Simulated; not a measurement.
## Relaxation of CaHg

Theory: DFT PBE, scalar-relativistic, plane waves, PAW. (420 eV cutoff, 12×12×12 k-mesh, Gaussian smearing of 0.10 eV, no spin polarisation)

What was changed: biaxial strain in the a-b plane, c and atoms relaxed: -2.0 %.

Spin–orbit coupling is left out, which can shift energies with elements as heavy as these.

Input:

```yaml
crystal:
  lattice:
    - [3.7235146325, 0.0, 0.0]
    - [0.0, 3.7235146325, 0.0]
    - [0.0, 0.0, 3.8450987837]
  atoms:
    - { symbol: Ca, position: [0.0, 0.0, 0.0] }
    - { symbol: Hg, position: [0.5, 0.5, 0.5] }
basis:
  ecutwfc: 420
kpoints:
  mp_grid: { grid: [12, 12, 12] }
hamiltonian:
  xc: pbe
scf:
  occupations: { method: gaussian, width: 0.1 }
output:
  forces: true
  stress: true
  eigenvalues: true
relax:
  adjacent_minimum: "off"
  f_tol: 0.008
  max_steps: 40
  cell: { stress_tol: 0.05, fix: [a, b, gamma] }
```

F is the free energy. Steps run on the plane waves of an earlier cell, but the last one, and at times one on the way, on a freshly chosen basis, so a repeated geometry can differ a little in energy. The held parts of the cell keep their stress, so P needn't end at zero.

Steps:

```tsv
step	F − F(1) (eV)	largest force component (eV/Å)	V (Å³/atom)	P (GPa)
1	0.0000	0.000	26.655	1.09
2	-0.0013	0.000	26.870	0.77
3	-0.0015	0.000	27.011	0.57
4	-0.0016	0.000	27.011	0.57
```

Relaxed structure:

```yaml
crystal:
  lattice:
    - [3.72351, 0.00000, 0.00000]
    - [0.00000, 3.72351, 0.00000]
    - [0.00000, 0.00000, 3.89639]
  atoms:
    - { symbol: Ca, position: [0.00000, 0.00000, 0.00000] }
    - { symbol: Hg, position: [0.50000, 0.50000, 0.50000] }
```

Symmetry: P4/mmm, No. 123, tetragonal system. Conventional cell: a = 3.724 Å, b = 3.724 Å, c = 3.896 Å, α = 90.00°, β = 90.00°, γ = 90.00°. Ca (site symmetry 4/mmm) is surrounded by 8 Hg at 3.28 Å and 4 Ca at 3.72 Å. Hg (site symmetry 4/mmm) is surrounded by 8 Ca at 3.28 Å and 4 Hg at 3.72 Å.

The run converged. The run took roughly 40 core-seconds.